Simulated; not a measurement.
CaS (Oldhamite): equation of state with PBEsol

CaS (Oldhamite):

```
Ca S
1.0
     0.00000    2.84300    2.84300
     2.84300    0.00000    2.84300
     2.84300    2.84300    0.00000
Ca S
1 1
Direct
  0.00000 0.00000 0.00000
  0.50000 0.50000 0.50000
```

* Program: an electronic-structure code
* Task: equation of state
* Functional: PBEsol
* Potentials or basis: built-in PAW
* Cutoff: 420 eV
* Density cutoff: 1680 eV
* k mesh: 8 × 8 × 8
* Occupations: fermi-dirac, width 0.05 eV
* Spin: no spin polarisation

```
Equilibrium volume                      : 22.34 Å³/atom
Bulk modulus                            : 62 GPa
Pressure derivative of the bulk modulus : 4.2
```

Energy against volume, from the lowest point:
```
volume (Å³/atom)  energy (meV/atom)
          21.600               4.78
          22.060               0.45
          22.519               0.00
          22.979               3.05
          23.439               9.24
          23.898              18.27
          24.358              29.83
```

All runs of the series together: 5.8 s on 2 threads of Arm Neoverse V1 (shared host).
